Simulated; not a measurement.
# GeSe2 (I-42d): reference runs

Aim: a first look at GeSe2 with PBE, on the cell as given and on a disturbed one.

All numbers are computed with an electronic-structure code; they aren't measurements. Logs are shortened: lines on timing, memory, paths and dates and some standing lists are left out, and cuts for length are marked.

### 1 Starting point

It takes space group I-42d (No. 122, tetragonal). Conventional cell: a = 5.937 Å, b = 5.937 Å, c = 9.571 Å, α = 90.00°, β = 90.00°, γ = 90.00°. Se (site symmetry 2) has 2 Ge at 2.37 Å as nearest neighbours. Ge (site symmetry -4) has 4 Se at 2.37 Å as nearest neighbours.

The cell comes from a database or a generator and needn't be the stable form of this composition.

### 2 Single point, PBE

File input.yaml:

```yaml
crystal:
  lattice:
    - [-2.9683150457, 2.9683150457, 4.7856540259]
    - [2.9683150457, -2.9683150457, 4.7856540259]
    - [2.9683150457, 2.9683150457, -4.7856540259]
  atoms:
    - { symbol: Se, position: [0.11295678, 0.125, 0.48795678] }
    - { symbol: Se, position: [0.875, 0.36295678, 0.98795678] }
    - { symbol: Se, position: [0.375, 0.88704322, 0.01204322] }
    - { symbol: Se, position: [0.63704322, 0.625, 0.51204322] }
    - { symbol: Ge, position: [0.0, 0.0, 0.0] }
    - { symbol: Ge, position: [0.75, 0.25, 0.5] }
hamiltonian:
  xc: pbe
  pseudopotentials: { kind: paw }
kpoints:
  mp_grid: { grid: [6, 6, 6] }
scf:
  occupations: { method: fermi_dirac, width: 0.05 }
output:
  forces: true
  stress: true
  eigenvalues: true
```

Potentials or basis: built-in PAW.

Launch:

```
> dft run input.yaml --threads 2 --pin off --max-ram 5120MiB --backend cpu --events-out ev --progress --plain --runs-dir out
```

Log:

```text
Warning: RAYON_NUM_THREADS=2 ignored (pool sized by the plan → 2); use --threads N
Engine: dft, x86_64-unknown-linux-gnu
Pseudopotentials: kind: paw
Pseudopotential: Se, paw, valence charge 16, recommended cutoff 420 eV (normal), Se.paw
Pseudopotential: Ge, paw, valence charge 14, recommended cutoff 420 eV (normal), Ge.paw
Functional definition: PBE
  parameter kappa = 0.804
  parameter beta = 0.06672455060314922
  exchange = pbe_x(kappa = kappa, mu = beta*pi^2/3)
  correlation = pbe_c(beta = beta)
Crystal: 6 atoms, lattice volume = 168.664 Å³
Basis set: ecut = 420 eV, 3283 PW (Γ), exchange–correlation on 90×90×90 points (8 copies of the dense FFT grid, shifted against one another)
Bands: 56, of which v1, the nominal top of the filled ones, is band 46 counted from 1 (45 counted from 0)
Symmetry: 8 space group operations
Space group: I-42d (ITA 122), of the structure as read, at distance tolerance 5.5e-5 Å
k-points: 30 of 216 (time reversal used)
Non-local potential: Se, projectors of the file, l = 0: 2, l = 1: 2, l = 2: 3, l = 3: 1
Non-local potential: Ge, projectors of the file, l = 0: 2, l = 1: 2, l = 2: 3, l = 3: 1
PAW form: soft (Blöchl's): semilocal exchange-correlation on the pseudo side does not see the compensation charge
PAW one-centre angular grid: Se, 590 points (default); XC on 64 Gauss nodes
PAW one-centre angular grid: Ge, 590 points (default); XC on 64 Gauss nodes
Initial density: superposition of atomic densities (neutral atoms: chi_scale 0, normalization atom), corrected by the library's trained network
Initial wavefunctions: pseudopotential atomic-orbital guess
Functional: x = pbe(κ = 0.804, μ = 0.2195149727645171), c = pbe(β = 0.06672455060314922)
SCF iter   1: F=—  HF=-30467.788204 eV  |F-HF|=—  |Δ(HF+E_count)|=         —  Δρ=1.10e-3  dr2=1.89e-3  ethr=1.77e-3  ⟨swp⟩=6.1  Hψ=6192  notcnv=0  defer=2
preconditioner: auto → Resta (q_TF=auto, 2.466 Å⁻¹)  ε∞=3.5  [insulator: Δε(μ)=1.664 eV  Ē_g=10.268 eV  σ=0.050 eV  W_gap=1.00  n_scr=50 (ndim 8)  ℏωp=16.2 eV  f_vac=0.147  D(μ)=0.00/eV (n_scr^D=0)  ε∞_Penn≈3.5]
SCF iter   2: F=—  HF=-30467.787414 eV  |F-HF|=—  |Δ(HF+E_count)|=   7.89e-4  Δρ=6.90e-4  dr2=5.15e-4  ethr=2.06e-6  ⟨swp⟩=2.0  Hψ=2743  notcnv=0  defer=45
SCF iter   3: F=—  HF=-30467.787595 eV  |F-HF|=—  |Δ(HF+E_count)|=   1.81e-4  Δρ=2.71e-4  dr2=8.78e-5  ethr=5.59e-7  ⟨swp⟩=2.0  Hψ=2368  notcnv=0  defer=3
automatic band count: iteration 3 solves 54 bands in place of 56: the levels show a gap, and the empty bands left out lie too high to hold charge; the band table lists the bands solved (type scf.n_extra_bands for more)
SCF iter   4: F=—  HF=-30467.787773 eV  |F-HF|=—  |Δ(HF+E_count)|=   1.77e-4  Δρ=8.47e-5  dr2=9.35e-6  ethr=9.55e-8  ⟨swp⟩=2.0  Hψ=2068  notcnv=0  defer=3
SCF iter   5: F=—  HF=-30467.787787 eV  |F-HF|=—  |Δ(HF+E_count)|=   1.43e-5  Δρ=3.09e-5  dr2=1.22e-6  ethr=1.02e-8  ⟨swp⟩=2.0  Hψ=2368  notcnv=0  defer=3
SCF iter   6: F=—  HF=-30467.787787 eV  |F-HF|=—  |Δ(HF+E_count)|=   3.72e-8  Δρ=8.34e-6  dr2=1.27e-7  ethr=1.32e-9  ⟨swp⟩=2.0  Hψ=2950  notcnv=0  defer=3
SCF iter   7: F=-30467.787787 eV  HF=-30467.787787 eV  |F-HF|=1.53e-8  |Δ(HF+E_count)|=   8.68e-8  Δρ=2.72e-6  dr2=1.54e-8  ethr=1.09e-10  ⟨swp⟩=6.6  Hψ=6440  notcnv=0
SCF 1 converged in 7 iterations: F = -30467.787787 eV  dr2 = 1.54e-8
SCF converged after 7 iterations
Free energy (F): -30467.787787 eV
Harris-Foulkes:  -30467.787787 eV  (|F-HF|=1.53e-8)
Internal energy: -30467.787787 eV  (E = F + TS)
E sigma→0 (E₀):  -30467.787787 eV
Fermi energy:    6.368571 eV
--- Per-component energies (eV) ---
  E_band       = -2037.487233
  E_kinetic    = 694.125705
  E_local      = -16421.504261  (includes V_loc(G=0)·N_el)
  E_nonlocal   = -1542.818326
  E_hartree    = 7752.817915
  E_xc         = -566.186193
  E_vxc        = -519.383699  (∫ρ·V_xc dr)
  E_paw        = -11687.084759  (= ΣΔE_a)
  E_vpaw       = 246.449638  (= ΣTr[D̂ρ^β])
  E_aug_tail   = -0.001719  (compensation charges beyond the density's cutoff)
  E_ewald      = -8697.136150
  E_smearing   = -0.000000  (= −TS)
  E_closure    = -0.000000  (closes the sum)
  Σ components = -30467.787787   (vs F -30467.787787, Δ=0.00e0)
--- Forces (eV/Å), atoms counted from 1 ---
  atom   1  Se     0.00000000     0.29336634     0.00000000
  atom   2  Se     0.29336634     0.00000000    -0.00000000
  atom   3  Se    -0.29336634    -0.00000000     0.00000000
  atom   4  Se     0.00000000    -0.29336634    -0.00000000
  atom   5  Ge    -0.00000000     0.00000000    -0.00000000
  atom   6  Ge     0.00000000     0.00000000    -0.00000000
  max |Σ_I F_I| component: 1.67e-16 eV/Å
--- Stress (GPa, compression-positive) ---
        2.240507      -0.000000      -0.000000
       -0.000000       2.240507       0.000000
       -0.000000       0.000000       1.714135
  P = ⅓ Tr σ = 2.0650 GPa (20.650 kbar)
--- Band table (eV; the first three rows and the last of 30) ---
  k-point 0: bands = ["-41.5510", "-41.5510", "-41.5509", "-41.5509", "-41.5507", "-41.5506", "-41.5505", "-41.5505", "-41.4033", "-41.4031", "-41.4031", "-41.4030", "-41.3468", "-41.3467", "-41.3467", "-41.3467", "-41.3170", "-41.3170", "-41.3170", "-41.3170", "-19.1771", "-19.1665", "-19.1665", "-19.1647", "-19.1530", "-19.1530", "-19.1329", "-19.1328", "-19.1287", "-19.1278", "-8.5846", "-6.6633", "-6.6633", "-6.2823", "-3.4821", "-0.3294", "1.0639", "1.0639", "1.8970", "2.2661", "3.7207", "3.7207", "3.7355", "5.1693", "5.1693", "5.5320", "7.3412", "8.0154", "8.1927", "10.0023", "10.0023", "10.5169", "12.2791", "12.3876"]
  k-point 1: bands = ["-41.5511", "-41.5510", "-41.5509", "-41.5508", "-41.5506", "-41.5506", "-41.5505", "-41.5505", "-41.4033", "-41.4031", "-41.4031", "-41.4030", "-41.3468", "-41.3468", "-41.3467", "-41.3467", "-41.3171", "-41.3171", "-41.3170", "-41.3169", "-19.1767", "-19.1683", "-19.1655", "-19.1630", "-19.1538", "-19.1537", "-19.1326", "-19.1322", "-19.1290", "-19.1279", "-8.4663", "-6.8348", "-6.6990", "-6.3446", "-3.2714", "-0.6638", "1.1599", "1.3838", "2.1025", "2.1773", "3.7445", "3.7762", "3.9568", "4.6439", "5.0850", "5.2364", "7.8081", "8.0924", "8.7108", "9.8175", "10.1014", "10.6065", "11.6777", "11.9125"]
  k-point 2: bands = ["-41.5511", "-41.5510", "-41.5509", "-41.5507", "-41.5507", "-41.5506", "-41.5505", "-41.5505", "-41.4032", "-41.4031", "-41.4031", "-41.4030", "-41.3468", "-41.3468", "-41.3467", "-41.3467", "-41.3171", "-41.3171", "-41.3169", "-41.3169", "-19.1754", "-19.1708", "-19.1630", "-19.1608", "-19.1561", "-19.1557", "-19.1318", "-19.1309", "-19.1297", "-19.1285", "-8.1392", "-7.2209", "-6.7444", "-6.5208", "-2.7530", "-1.3370", "1.5236", "1.8328", "1.9800", "2.5324", "3.3085", "3.8492", "4.4244", "4.6560", "4.9419", "5.0746", "7.7770", "7.8959", "9.1777", "9.8469", "10.0482", "10.4595", "10.8048", "12.1013"]
  k-point 29: bands = ["-41.5511", "-41.5511", "-41.5508", "-41.5508", "-41.5506", "-41.5506", "-41.5505", "-41.5505", "-41.4031", "-41.4031", "-41.4031", "-41.4031", "-41.3468", "-41.3468", "-41.3467", "-41.3467", "-41.3170", "-41.3170", "-41.3170", "-41.3170", "-19.1708", "-19.1708", "-19.1680", "-19.1680", "-19.1513", "-19.1513", "-19.1320", "-19.1320", "-19.1292", "-19.1292", "-7.6948", "-7.6948", "-6.7234", "-6.7234", "-1.9517", "-1.9517", "1.8243", "1.8243", "3.2780", "3.2780", "3.4257", "3.4257", "3.6260", "3.6260", "5.0865", "5.0865", "7.1955", "7.1955", "8.5190", "8.5190", "10.1677", "10.1677", "12.2321", "12.2321"]
```

Run time: 13 s. Hardware: 2 threads of Intel Xeon at 2.70GHz, shared host; peak memory 0.57 GiB.

Results:

```
Free energy            : -30467.7878 eV
Pressure               : 2.1 GPa
Largest force          : 0.293 eV/Å
Band gap on the k mesh : 1.66 eV, indirect (least direct gap 1.81 eV)
```

Forces on the atoms (eV/Å):
```
Se   0.000  0.293  0.000
Se   0.293  0.000  0.000
Se  -0.293  0.000  0.000
Se   0.000 -0.293  0.000
Ge   0.000  0.000  0.000
Ge   0.000  0.000  0.000
```

A k mesh can miss the band edges.

### 3 Single point, PBE (atoms moved at random, drawn with an rms of 0.05 Å)

File input.yaml:

```yaml
crystal:
  lattice:
    - [-2.9683150457, 2.9683150457, 4.7856540259]
    - [2.9683150457, -2.9683150457, 4.7856540259]
    - [2.9683150457, 2.9683150457, -4.7856540259]
  atoms:
    - { symbol: Se, position: [0.108046, 0.122425, 0.491369] }
    - { symbol: Se, position: [0.870005, 0.362228, 0.976602] }
    - { symbol: Se, position: [0.382375, 0.885265, 0.01852] }
    - { symbol: Se, position: [0.637998, 0.617208, 0.519201] }
    - { symbol: Ge, position: [0.000933, 0.005906, 0.007841] }
    - { symbol: Ge, position: [0.747741, 0.242525, 0.493369] }
hamiltonian:
  xc: pbe
  pseudopotentials: { kind: paw }
kpoints:
  mp_grid: { grid: [6, 6, 6] }
scf:
  occupations: { method: fermi_dirac, width: 0.05 }
output:
  forces: true
  stress: true
  eigenvalues: true
```

Potentials or basis: built-in PAW.

Launch:

```
> dft run input.yaml --threads 2 --pin off --max-ram 5120MiB --backend cpu --events-out ev --progress --plain --runs-dir out
```

Wall time 34 s (2 threads of Intel Xeon at 2.70GHz, shared host); peak memory 0.96 GiB.

The run converged. Its results:

| Property | Result |
| --- | --- |
| Free energy | -30467.7018 eV |
| Pressure | 2.7 GPa |
| Largest force | 0.800 eV/Å |
| Band gap on the k mesh | 1.51 eV, indirect (least direct gap 1.83 eV) |

Forces in eV/Å, atoms in the order of the input:
```
Se  -0.326  0.541  0.365
Se   0.477  0.458 -0.395
Se  -0.319 -0.590 -0.435
Se   0.371 -0.497  0.379
Ge  -0.339  0.060  0.035
Ge   0.137  0.029  0.051
```

Stress tensor (GPa, compression positive):
```
 2.92  0.34 -0.17
 0.34  3.12 -0.07
-0.17 -0.07  2.11
```

Levels at points of the mesh, in eV from the valence-band top:
| k point | band 42 | band 43 | band 44 | band 45 | band 46 | band 47 | band 48 | band 49 | band 50 | band 51 |
| --- | --- | --- | --- | --- | --- | --- | --- | --- | --- | --- |
| (0.00, 0.00, 0.00) | -1.75 | -1.71 | -0.39 | -0.31 | 0.00 | 1.83 | 2.59 | 2.78 | 4.45 | 4.53 |
| (0.00, 0.00, -0.50) | -2.00 | -0.85 | -0.81 | -0.30 | -0.27 | 1.83 | 2.22 | 3.79 | 3.90 | 4.40 |
| (0.00, -0.50, 0.00) | -2.20 | -1.03 | -0.94 | -0.58 | -0.32 | 2.15 | 2.70 | 3.88 | 4.18 | 4.99 |
| (0.00, -0.50, -0.50) | -2.28 | -1.06 | -0.93 | -0.57 | -0.31 | 2.19 | 2.69 | 3.82 | 4.24 | 5.00 |
| (-0.50, 0.00, 0.00) | -2.23 | -1.10 | -0.95 | -0.58 | -0.31 | 2.22 | 2.69 | 3.86 | 4.23 | 4.90 |
| (-0.50, 0.00, -0.50) | -2.31 | -1.13 | -0.98 | -0.55 | -0.31 | 2.22 | 2.67 | 3.92 | 4.18 | 4.96 |
| (-0.50, -0.50, 0.00) | -1.98 | -0.92 | -0.87 | -0.28 | -0.22 | 1.84 | 2.22 | 3.88 | 3.94 | 4.46 |
| (-0.50, -0.50, -0.50) | -2.01 | -1.95 | -1.82 | -0.42 | -0.41 | 1.51 | 1.98 | 2.98 | 3.06 | 4.58 |

A k mesh can miss the band edges.
